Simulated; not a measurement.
# AlP: biaxial against axial strain

This session takes AlP and sets out to strain the cell in the xy plane and along z independently.

Program: an electronic-structure code. Level of theory: DFT LDA, scalar-relativistic, plane waves, PAW. These are calculated values, not measurements.

**1. The system as given**

Symmetry: P6_3mc, No. 186, hexagonal system. Conventional cell: a = 3.863 Å, b = 3.863 Å, c = 6.341 Å, α = 90.00°, β = 90.00°, γ = 120.00°. Al (site symmetry 3m) is surrounded by 4 P at 2.37 to 2.38 Å. Around P (site symmetry 3m) lie 4 Al at 2.37 to 2.38 Å.

As a file:

```cif
data_structure
_symmetry_space_group_name_H-M 'P6_3mc'
_symmetry_Int_Tables_number 186
_cell_length_a 3.8635
_cell_length_b 3.8635
_cell_length_c 6.3414
_cell_angle_alpha 90.000
_cell_angle_beta 90.000
_cell_angle_gamma 120.000
_cell_volume 81.97
loop_
_atom_site_label
_atom_site_type_symbol
_atom_site_symmetry_multiplicity
_atom_site_Wyckoff_symbol
_atom_site_fract_x
_atom_site_fract_y
_atom_site_fract_z
_atom_site_occupancy
Al1 Al 2 b 0.33333 0.66667 0.00007 1
P1 P 2 b 0.33333 0.66667 0.37493 1
```

The structure comes from the Materials Project (structure only).

**2. Quick check of gap, pressure and forces**

File input.yaml:

```yaml
crystal:
  lattice:
    - [3.8634827889, 0.0, 0.0]
    - [-1.9317413945, 3.3458742423, 0.0]
    - [0.0, 0.0, 6.34144315]
  atoms:
    - { symbol: Al, position: [0.33333333, 0.66666667, 6.9e-05] }
    - { symbol: Al, position: [0.66666667, 0.33333333, 0.500069] }
    - { symbol: P, position: [0.33333333, 0.66666667, 0.374931] }
    - { symbol: P, position: [0.66666667, 0.33333333, 0.874931] }
basis:
  ecutwfc: 420
kpoints:
  mp_grid: { grid: [6, 6, 4] }
hamiltonian:
  xc: lda
scf:
  occupations: { method: gaussian, width: 0.1 }
output:
  forces: true
  stress: true
  eigenvalues: true
```

The program printed (excerpt; [...] marks lines left out):

```text
Warning: RAYON_NUM_THREADS=1 ignored (pool sized by the plan → 1); use --threads N
[...]
Pseudopotentials: kind: paw
Pseudopotential: Al, paw, valence charge 3, recommended cutoff 420 eV (normal), Al.paw
Pseudopotential: P, paw, valence charge 5, recommended cutoff 420 eV (normal), P.paw
Functional definition: SPW92
[...]
Crystal: 4 atoms, lattice volume = 81.974 Å³
Basis set: ecut = 420 eV, 1617 PW (Γ)
Bands: 12, of which v1, the nominal top of the filled ones, is band 8 counted from 1 (7 counted from 0)
Symmetry: 12 space group operations
Space group: P63mc (ITA 186), of the structure as read, at distance tolerance 4.3e-5 Å
k-points: 21 of 144 (time reversal used)
[...]
SCF iter   1: F=—  HF=-2480.055052 eV  |F-HF|=—  |Δ(HF+E_count)|=         —  Δρ=4.08e-3  dr2=1.35e-2  ethr=1.77e-3  ⟨swp⟩=6.9  Hψ=1956  notcnv=0
[...]
SCF iter   6: F=-2480.050845 eV  HF=-2480.050845 eV  |F-HF|=4.61e-10  |Δ(HF+E_count)|=   1.42e-9  Δρ=1.42e-6  dr2=1.26e-9  ethr=1.77e-10  ⟨swp⟩=4.3  Hψ=1407  notcnv=0
[...]
SCF converged after 6 iterations
Free energy (F): -2480.050845 eV
[...]
E sigma→0 (E₀):  -2480.050845 eV
Fermi energy:    5.799324 eV
[...]
--- Forces (eV/Å), atoms counted from 1 ---
  atom   1  Al     0.00000000     0.00000000    -0.00392949
  atom   2  Al    -0.00000000     0.00000000    -0.00392949
  atom   3  P     -0.00000000     0.00000000     0.00393927
  atom   4  P     -0.00000000    -0.00000000     0.00393927
[...]
--- Stress (GPa, compression-positive) ---
       -1.833440      -0.000000       0.000000
       -0.000000      -1.833440       0.000000
       -0.000000       0.000000      -1.865114
  P = ⅓ Tr σ = -1.8440 GPa (-18.440 kbar)
--- Band table (eV; the first three rows and the last of 21) ---
  k-point 0: bands = ["-6.6805", "-5.0018", "-0.7593", "3.9697", "3.9697", "4.7852", "4.9000", "4.9000", "7.1590", "7.9642", "9.0482", "9.0482"]
[...]
```

Run time: 2.1 s. Hardware: 1 thread of an x86-64 CPU, shared host; peak memory 0.37 GiB.

No relaxation comes first: the listed cell is the starting point.

**3. Zero of the scan**

File input.yaml:

```yaml
crystal:
  lattice:
    - [3.8634827889, 0.0, 0.0]
    - [-1.9317413945, 3.3458742423, 0.0]
    - [0.0, 0.0, 6.34144315]
  atoms:
    - { symbol: Al, position: [0.3333333333, 0.6666666667, 6.9e-05] }
    - { symbol: Al, position: [0.6666666667, 0.3333333333, 0.500069] }
    - { symbol: P, position: [0.3333333333, 0.6666666667, 0.374931] }
    - { symbol: P, position: [0.6666666667, 0.3333333333, 0.874931] }
basis:
  ecutwfc: 420
kpoints:
  mp_grid: { grid: [9, 9, 4] }
hamiltonian:
  xc: lda
scf:
  occupations: { method: gaussian, width: 0.05 }
output:
  forces: true
  stress: true
  eigenvalues: true
```

The program printed (excerpt; [...] marks lines left out):

```text
Warning: RAYON_NUM_THREADS=1 ignored (pool sized by the plan → 1); use --threads N
[...]
Pseudopotentials: kind: paw
Pseudopotential: Al, paw, valence charge 3, recommended cutoff 420 eV (normal), Al.paw
Pseudopotential: P, paw, valence charge 5, recommended cutoff 420 eV (normal), P.paw
Functional definition: SPW92
[...]
Crystal: 4 atoms, lattice volume = 81.974 Å³
Basis set: ecut = 420 eV, 1617 PW (Γ)
Bands: 12, of which v1, the nominal top of the filled ones, is band 8 counted from 1 (7 counted from 0)
Symmetry: 12 space group operations
Space group: P63mc (ITA 186), of the structure as read, at distance tolerance 4.3e-5 Å
k-points: 36 of 324 (time reversal used)
[...]
SCF iter   1: F=—  HF=-2480.065138 eV  |F-HF|=—  |Δ(HF+E_count)|=         —  Δρ=4.17e-3  dr2=1.45e-2  ethr=1.77e-3  ⟨swp⟩=7.2  Hψ=3481  notcnv=0
[...]
SCF iter   6: F=-2480.060680 eV  HF=-2480.060680 eV  |F-HF|=6.85e-10  |Δ(HF+E_count)|=  9.82e-10  Δρ=1.26e-6  dr2=1.30e-9  ethr=1.68e-10  ⟨swp⟩=3.8  Hψ=2357  notcnv=0
[...]
SCF converged after 6 iterations
Free energy (F): -2480.060680 eV
[...]
E sigma→0 (E₀):  -2480.060680 eV
Fermi energy:    5.817745 eV
[...]
--- Forces (eV/Å), atoms counted from 1 ---
  atom   1  Al     0.00000000     0.00000000    -0.00195026
  atom   2  Al    -0.00000000     0.00000000    -0.00195026
  atom   3  P      0.00000000     0.00000000     0.00196122
  atom   4  P      0.00000000    -0.00000000     0.00196122
[...]
--- Stress (GPa, compression-positive) ---
       -1.887778      -0.000000       0.000000
       -0.000000      -1.887778       0.000000
       -0.000000       0.000000      -1.822211
  P = ⅓ Tr σ = -1.8659 GPa (-18.659 kbar)
--- Band table (eV; the first three rows and the last of 36) ---
  k-point 0: bands = ["-6.6830", "-5.0048", "-0.7608", "3.9669", "3.9669", "4.7824", "4.8968", "4.8968", "7.1583", "7.9620", "9.0474", "9.0474"]
[...]
```

Wall time 3 s (1 thread of an x86-64 CPU, shared host); peak memory 0.39 GiB.

The reference gives a free energy of -2480.0607 eV, pressure -1.87 GPa, largest force 0.002 eV/Å and gap on the mesh 1.84 eV.

**4. Next: biaxial against axial strain**

The cell is strained by p along both x and y and by q along z, with fractional coordinates fixed.

**5. At p = -0.030, q = -0.030**

input.yaml: that of step 3 with these lines changed.

```diff
@@ -2,5 +2,5 @@
   lattice:
-    - [3.8634827889, 0.0, 0.0]
-    - [-1.9317413945, 3.3458742423, 0.0]
-    - [0.0, 0.0, 6.34144315]
+    - [3.7475783052, 0.0, 0.0]
+    - [-1.8737891526, 3.245498015, 0.0]
+    - [0.0, 0.0, 6.1511998555]
   atoms:
```

The program printed (excerpt; [...] marks lines left out):

```text
Warning: RAYON_NUM_THREADS=1 ignored (pool sized by the plan → 1); use --threads N
[...]
Pseudopotentials: kind: paw
Pseudopotential: Al, paw, valence charge 3, recommended cutoff 420 eV (normal), Al.paw
Pseudopotential: P, paw, valence charge 5, recommended cutoff 420 eV (normal), P.paw
Functional definition: SPW92
[...]
Crystal: 4 atoms, lattice volume = 74.816 Å³
Basis set: ecut = 420 eV, 1449 PW (Γ)
Bands: 12, of which v1, the nominal top of the filled ones, is band 8 counted from 1 (7 counted from 0)
Symmetry: 12 space group operations
Space group: P63mc (ITA 186), of the structure as read, at distance tolerance 4.2e-5 Å
k-points: 36 of 324 (time reversal used)
[...]
SCF iter   1: F=—  HF=-2479.960004 eV  |F-HF|=—  |Δ(HF+E_count)|=         —  Δρ=4.13e-3  dr2=1.14e-2  ethr=1.77e-3  ⟨swp⟩=7.1  Hψ=3416  notcnv=0
[...]
SCF iter   6: F=-2479.956124 eV  HF=-2479.956124 eV  |F-HF|=6.93e-10  |Δ(HF+E_count)|=   3.00e-9  Δρ=8.96e-7  dr2=9.41e-10  ethr=7.06e-11  ⟨swp⟩=3.4  Hψ=2246  notcnv=0
[...]
SCF converged after 6 iterations
Free energy (F): -2479.956124 eV
[...]
E sigma→0 (E₀):  -2479.956124 eV
Fermi energy:    6.697316 eV
[...]
--- Forces (eV/Å), atoms counted from 1 ---
  atom   1  Al     0.00000000     0.00000000     0.01500063
  atom   2  Al    -0.00000000    -0.00000000     0.01500063
  atom   3  P      0.00000000     0.00000000    -0.01498795
  atom   4  P     -0.00000000    -0.00000000    -0.01498795
[...]
--- Stress (GPa, compression-positive) ---
        7.194077      -0.000000       0.000000
        0.000000       7.194077       0.000000
        0.000000       0.000000       7.318824
  P = ⅓ Tr σ = 7.2357 GPa (72.357 kbar)
--- Band table (eV; the first three rows and the last of 36) ---
  k-point 0: bands = ["-6.3181", "-4.4059", "-0.2770", "4.8109", "4.8109", "5.6935", "5.8211", "5.8211", "8.3794", "9.6402", "10.0497", "10.0497"]
[...]
```

It took 2.9 s on 1 thread of an x86-64 CPU, shared host; peak memory 0.39 GiB.

**6. Point p = -0.030, q = 0.000**

input.yaml: that of step 5 with these lines changed.

```diff
@@ -4,3 +4,3 @@
     - [-1.8737891526, 3.245498015, 0.0]
-    - [0.0, 0.0, 6.1511998555]
+    - [0.0, 0.0, 6.34144315]
   atoms:
```

The program printed (excerpt; [...] marks lines left out):

```text
[...]
SCF converged after 6 iterations
Free energy (F): -2480.005902 eV
[...]
E sigma→0 (E₀):  -2480.005902 eV
Fermi energy:    6.477203 eV
[...]
--- Forces (eV/Å), atoms counted from 1 ---
  atom   1  Al    -0.00000000     0.00000000     0.33945773
  atom   2  Al    -0.00000000     0.00000000     0.33945773
  atom   3  P      0.00000000     0.00000000    -0.33945161
  atom   4  P     -0.00000000     0.00000000    -0.33945161
[...]
--- Stress (GPa, compression-positive) ---
        5.958976       0.000000       0.000000
        0.000000       5.958976       0.000000
        0.000000       0.000000      -0.099812
  P = ⅓ Tr σ = 3.9394 GPa (39.394 kbar)
--- Band table (eV; the first three rows and the last of 36) ---
  k-point 0: bands = ["-6.4435", "-4.7507", "-0.4496", "4.6622", "4.6622", "5.2847", "5.5402", "5.5402", "8.2589", "8.8054", "9.8524", "9.8524"]
[...]
```

Run time: 3.4 s. Hardware: 1 thread of an x86-64 CPU, shared host; peak memory 0.38 GiB.

**7. Point p = -0.030, q = 0.030**

input.yaml: that of step 6 with these lines changed.

```diff
@@ -4,3 +4,3 @@
     - [-1.8737891526, 3.245498015, 0.0]
-    - [0.0, 0.0, 6.34144315]
+    - [0.0, 0.0, 6.5316864445]
   atoms:
```

The program printed (excerpt; [...] marks lines left out):

```text
[...]
SCF converged after 6 iterations
Free energy (F): -2479.961675 eV
[...]
E sigma→0 (E₀):  -2479.961675 eV
Fermi energy:    6.232990 eV
[...]
--- Forces (eV/Å), atoms counted from 1 ---
  atom   1  Al    -0.00000000     0.00000000     0.51322952
  atom   2  Al     0.00000000     0.00000000     0.51322952
  atom   3  P      0.00000000     0.00000000    -0.51325879
  atom   4  P     -0.00000000     0.00000000    -0.51325879
[...]
--- Stress (GPa, compression-positive) ---
        4.838646       0.000000       0.000000
        0.000000       4.838646       0.000000
        0.000000       0.000000      -5.765528
  P = ⅓ Tr σ = 1.3039 GPa (13.039 kbar)
--- Band table (eV; the first three rows and the last of 36) ---
  k-point 0: bands = ["-6.5666", "-5.0703", "-0.6058", "4.5172", "4.5172", "4.8914", "5.2791", "5.2791", "7.9827", "8.1392", "9.6682", "9.6682"]
[...]
```

Run time: 3.1 s. Hardware: 1 thread of an x86-64 CPU, shared host; peak memory 0.39 GiB.

**8. At p = 0.000, q = -0.030**

input.yaml: that of step 7 with these lines changed.

```diff
@@ -2,5 +2,5 @@
   lattice:
-    - [3.7475783052, 0.0, 0.0]
-    - [-1.8737891526, 3.245498015, 0.0]
-    - [0.0, 0.0, 6.5316864445]
+    - [3.8634827889, 0.0, 0.0]
+    - [-1.9317413945, 3.3458742423, 0.0]
+    - [0.0, 0.0, 6.1511998555]
   atoms:
```

The program printed (excerpt; [...] marks lines left out):

```text
[...]
SCF converged after 6 iterations
Free energy (F): -2480.038122 eV
[...]
E sigma→0 (E₀):  -2480.038122 eV
Fermi energy:    6.030233 eV
[...]
--- Forces (eV/Å), atoms counted from 1 ---
  atom   1  Al    -0.00000000    -0.00000000    -0.34354093
  atom   2  Al    -0.00000000     0.00000000    -0.34354093
  atom   3  P      0.00000000    -0.00000000     0.34354793
  atom   4  P     -0.00000000     0.00000000     0.34354793
[...]
--- Stress (GPa, compression-positive) ---
       -1.128260       0.000000       0.000000
        0.000000      -1.128260       0.000000
        0.000000       0.000000       5.066720
  P = ⅓ Tr σ = 0.9367 GPa (9.367 kbar)
--- Band table (eV; the first three rows and the last of 36) ---
  k-point 0: bands = ["-6.5680", "-4.6760", "-0.5957", "4.1048", "4.1048", "5.1483", "5.1706", "5.1706", "7.2727", "8.5886", "9.2387", "9.2387"]
[...]
```

It took 2.9 s on 1 thread of an x86-64 CPU, shared host; peak memory 0.38 GiB.

**9. Point p = 0.000, q = 0.030**

input.yaml: that of step 8 with these lines changed.

```diff
@@ -4,3 +4,3 @@
     - [-1.9317413945, 3.3458742423, 0.0]
-    - [0.0, 0.0, 6.1511998555]
+    - [0.0, 0.0, 6.5316864445]
   atoms:
```

The program printed (excerpt; [...] marks lines left out):

```text
[...]
SCF converged after 6 iterations
Free energy (F): -2479.990605 eV
[...]
E sigma→0 (E₀):  -2479.990605 eV
Fermi energy:    5.616473 eV
[...]
--- Forces (eV/Å), atoms counted from 1 ---
  atom   1  Al     0.00000000     0.00000000     0.19028611
  atom   2  Al    -0.00000000     0.00000000     0.19028611
  atom   3  P      0.00000000    -0.00000000    -0.19028366
  atom   4  P     -0.00000000     0.00000000    -0.19028366
[...]
--- Stress (GPa, compression-positive) ---
       -2.557291       0.000000      -0.000000
        0.000000      -2.557291      -0.000000
       -0.000000      -0.000000      -7.064383
  P = ⅓ Tr σ = -4.0597 GPa (-40.597 kbar)
--- Band table (eV; the first three rows and the last of 36) ---
  k-point 0: bands = ["-6.7963", "-5.3104", "-0.9094", "3.8319", "3.8319", "4.4283", "4.6417", "4.6417", "7.0442", "7.2861", "8.8692", "8.8692"]
[...]
```

It took 4.3 s on 1 thread of an x86-64 CPU, shared host; peak memory 0.39 GiB.

**10. p = 0.030, q = -0.030**

input.yaml: that of step 9 with these lines changed.

```diff
@@ -2,5 +2,5 @@
   lattice:
-    - [3.8634827889, 0.0, 0.0]
-    - [-1.9317413945, 3.3458742423, 0.0]
-    - [0.0, 0.0, 6.5316864445]
+    - [3.9793872726, 0.0, 0.0]
+    - [-1.9896936363, 3.4462504695, 0.0]
+    - [0.0, 0.0, 6.1511998555]
   atoms:
```

The program printed (excerpt; [...] marks lines left out):

```text
[...]
SCF converged after 6 iterations
Free energy (F): -2479.907518 eV
[...]
E sigma→0 (E₀):  -2479.907518 eV
Fermi energy:    5.433370 eV
[...]
--- Forces (eV/Å), atoms counted from 1 ---
  atom   1  Al     0.00000000    -0.00000000    -0.58058817
  atom   2  Al     0.00000000     0.00000000    -0.58058817
  atom   3  P      0.00000000    -0.00000000     0.58058708
  atom   4  P     -0.00000000     0.00000000     0.58058708
[...]
--- Stress (GPa, compression-positive) ---
       -7.147405      -0.000000      -0.000000
        0.000000      -7.147405       0.000000
       -0.000000       0.000000       3.377742
  P = ⅓ Tr σ = -3.6390 GPa (-36.390 kbar)
--- Band table (eV; the first three rows and the last of 36) ---
  k-point 0: bands = ["-6.8029", "-4.9395", "-0.8971", "3.4716", "3.4716", "4.5881", "4.5881", "4.6128", "6.2669", "7.4839", "8.4963", "8.4963"]
[...]
```

It took 3.4 s on 1 thread of an x86-64 CPU, shared host; peak memory 0.39 GiB.

**11. p = 0.030, q = 0.000**

input.yaml: that of step 10 with these lines changed.

```diff
@@ -4,3 +4,3 @@
     - [-1.9896936363, 3.4462504695, 0.0]
-    - [0.0, 0.0, 6.1511998555]
+    - [0.0, 0.0, 6.34144315]
   atoms:
```

The program printed (excerpt; [...] marks lines left out):

```text
[...]
SCF converged after 6 iterations
Free energy (F): -2479.908105 eV
[...]
E sigma→0 (E₀):  -2479.908105 eV
Fermi energy:    5.216441 eV
[...]
--- Forces (eV/Å), atoms counted from 1 ---
  atom   1  Al    -0.00000000    -0.00000000    -0.22403673
  atom   2  Al     0.00000000     0.00000000    -0.22403673
  atom   3  P      0.00000000    -0.00000000     0.22403748
  atom   4  P     -0.00000000     0.00000000     0.22403748
[...]
--- Stress (GPa, compression-positive) ---
       -7.557933      -0.000000      -0.000000
       -0.000000      -7.557933       0.000000
       -0.000000      -0.000000      -3.017479
  P = ⅓ Tr σ = -6.0444 GPa (-60.444 kbar)
--- Band table (eV; the first three rows and the last of 36) ---
  k-point 0: bands = ["-6.9083", "-5.2520", "-1.0562", "3.3438", "3.3438", "4.2872", "4.3216", "4.3216", "6.1571", "6.9601", "8.3103", "8.3103"]
[...]
```

Wall time 4 s (1 thread of an x86-64 CPU, shared host); peak memory 0.39 GiB.

**12. At p = 0.030, q = 0.030**

input.yaml: that of step 11 with these lines changed.

```diff
@@ -4,3 +4,3 @@
     - [-1.9896936363, 3.4462504695, 0.0]
-    - [0.0, 0.0, 6.34144315]
+    - [0.0, 0.0, 6.5316864445]
   atoms:
```

The program printed (excerpt; [...] marks lines left out):

```text
Warning: RAYON_NUM_THREADS=1 ignored (pool sized by the plan → 1); use --threads N
[...]
Pseudopotentials: kind: paw
Pseudopotential: Al, paw, valence charge 3, recommended cutoff 420 eV (normal), Al.paw
Pseudopotential: P, paw, valence charge 5, recommended cutoff 420 eV (normal), P.paw
Functional definition: SPW92
[...]
Crystal: 4 atoms, lattice volume = 89.575 Å³
Basis set: ecut = 420 eV, 1761 PW (Γ)
Bands: 12, of which v1, the nominal top of the filled ones, is band 8 counted from 1 (7 counted from 0)
Symmetry: 12 space group operations
Space group: P63mc (ITA 186), of the structure as read, at distance tolerance 4.5e-5 Å
k-points: 36 of 324 (time reversal used)
[...]
SCF iter   1: F=—  HF=-2479.822617 eV  |F-HF|=—  |Δ(HF+E_count)|=         —  Δρ=4.21e-3  dr2=1.77e-2  ethr=1.77e-3  ⟨swp⟩=7.4  Hψ=3490  notcnv=0
[...]
SCF iter   6: F=-2479.817602 eV  HF=-2479.817602 eV  |F-HF|=2.65e-10  |Δ(HF+E_count)|=  5.64e-11  Δρ=1.15e-6  dr2=8.35e-10  ethr=3.33e-10  ⟨swp⟩=4.2  Hψ=2428  notcnv=0
[...]
SCF converged after 6 iterations
Free energy (F): -2479.817602 eV
[...]
E sigma→0 (E₀):  -2479.817602 eV
Fermi energy:    5.021717 eV
[...]
--- Forces (eV/Å), atoms counted from 1 ---
  atom   1  Al     0.00000000    -0.00000000    -0.01582547
  atom   2  Al    -0.00000000     0.00000000    -0.01582547
  atom   3  P     -0.00000000    -0.00000000     0.01582932
  atom   4  P     -0.00000000     0.00000000     0.01582932
[...]
--- Stress (GPa, compression-positive) ---
       -7.895305       0.000000      -0.000000
        0.000000      -7.895305       0.000000
       -0.000000       0.000000      -7.869279
  P = ⅓ Tr σ = -7.8866 GPa (-78.866 kbar)
--- Band table (eV; the first three rows and the last of 36) ---
  k-point 0: bands = ["-7.0127", "-5.5435", "-1.1982", "3.2182", "3.2182", "3.9707", "4.0727", "4.0727", "6.0473", "6.4080", "8.1373", "8.1373"]
[...]
```

It took 4.4 s on 1 thread of an x86-64 CPU, shared host; peak memory 0.39 GiB.

**13. At p = -0.030, q = -0.015**

input.yaml: that of step 12 with these lines changed.

```diff
@@ -2,5 +2,5 @@
   lattice:
-    - [3.9793872726, 0.0, 0.0]
-    - [-1.9896936363, 3.4462504695, 0.0]
-    - [0.0, 0.0, 6.5316864445]
+    - [3.7475783052, 0.0, 0.0]
+    - [-1.8737891526, 3.245498015, 0.0]
+    - [0.0, 0.0, 6.2463215028]
   atoms:
```

The program printed (excerpt; [...] marks lines left out):

```text
Warning: RAYON_NUM_THREADS=1 ignored (pool sized by the plan → 1); use --threads N
[...]
Pseudopotentials: kind: paw
Pseudopotential: Al, paw, valence charge 3, recommended cutoff 420 eV (normal), Al.paw
Pseudopotential: P, paw, valence charge 5, recommended cutoff 420 eV (normal), P.paw
Functional definition: SPW92
[...]
Crystal: 4 atoms, lattice volume = 75.972 Å³
Basis set: ecut = 420 eV, 1509 PW (Γ)
Bands: 12, of which v1, the nominal top of the filled ones, is band 8 counted from 1 (7 counted from 0)
Symmetry: 12 space group operations
Space group: P63mc (ITA 186), of the structure as read, at distance tolerance 4.2e-5 Å
k-points: 36 of 324 (time reversal used)
[...]
SCF iter   1: F=—  HF=-2479.998385 eV  |F-HF|=—  |Δ(HF+E_count)|=         —  Δρ=4.15e-3  dr2=1.20e-2  ethr=1.77e-3  ⟨swp⟩=7.1  Hψ=3417  notcnv=0
[...]
SCF iter   6: F=-2479.994385 eV  HF=-2479.994385 eV  |F-HF|=6.33e-10  |Δ(HF+E_count)|=   3.62e-9  Δρ=8.72e-7  dr2=8.89e-10  ethr=7.53e-11  ⟨swp⟩=3.4  Hψ=2278  notcnv=0
[...]
SCF converged after 6 iterations
Free energy (F): -2479.994385 eV
[...]
E sigma→0 (E₀):  -2479.994385 eV
Fermi energy:    6.585700 eV
[...]
--- Forces (eV/Å), atoms counted from 1 ---
  atom   1  Al    -0.00000000    -0.00000000     0.19844821
  atom   2  Al    -0.00000000     0.00000000     0.19844821
  atom   3  P     -0.00000000    -0.00000000    -0.19843455
  atom   4  P      0.00000000     0.00000000    -0.19843455
[...]
--- Stress (GPa, compression-positive) ---
        6.561466       0.000000       0.000000
       -0.000000       6.561466      -0.000000
        0.000000      -0.000000       3.364698
  P = ⅓ Tr σ = 5.4959 GPa (54.959 kbar)
--- Band table (eV; the first three rows and the last of 36) ---
  k-point 0: bands = ["-6.3811", "-4.5816", "-0.3656", "4.7361", "4.7361", "5.4870", "5.6781", "5.6781", "8.3190", "9.2263", "9.9493", "9.9493"]
[...]
```

Run time: 3.6 s. Hardware: 1 thread of an x86-64 CPU, shared host; peak memory 0.39 GiB.

**14. At p = -0.030, q = 0.015**

input.yaml: that of step 13 with these lines changed.

```diff
@@ -4,3 +4,3 @@
     - [-1.8737891526, 3.245498015, 0.0]
-    - [0.0, 0.0, 6.2463215028]
+    - [0.0, 0.0, 6.4365647972]
   atoms:
```

The program printed (excerpt; [...] marks lines left out):

```text
[...]
SCF converged after 6 iterations
Free energy (F): -2479.994003 eV
[...]
E sigma→0 (E₀):  -2479.994003 eV
Fermi energy:    6.354603 eV
[...]
--- Forces (eV/Å), atoms counted from 1 ---
  atom   1  Al     0.00000000     0.00000000     0.44292457
  atom   2  Al     0.00000000     0.00000000     0.44292457
  atom   3  P     -0.00000000     0.00000000    -0.44293840
  atom   4  P      0.00000000     0.00000000    -0.44293840
[...]
--- Stress (GPa, compression-positive) ---
        5.384985       0.000000       0.000000
        0.000000       5.384985       0.000000
        0.000000       0.000000      -3.126839
  P = ⅓ Tr σ = 2.5477 GPa (25.477 kbar)
--- Band table (eV; the first three rows and the last of 36) ---
  k-point 0: bands = ["-6.5053", "-4.9135", "-0.5294", "4.5891", "4.5891", "5.0862", "5.4072", "5.4072", "8.1991", "8.3889", "9.7588", "9.7588"]
[...]
```

Run time: 3.5 s. Hardware: 1 thread of an x86-64 CPU, shared host; peak memory 0.38 GiB.

[end of part 1 of 2]
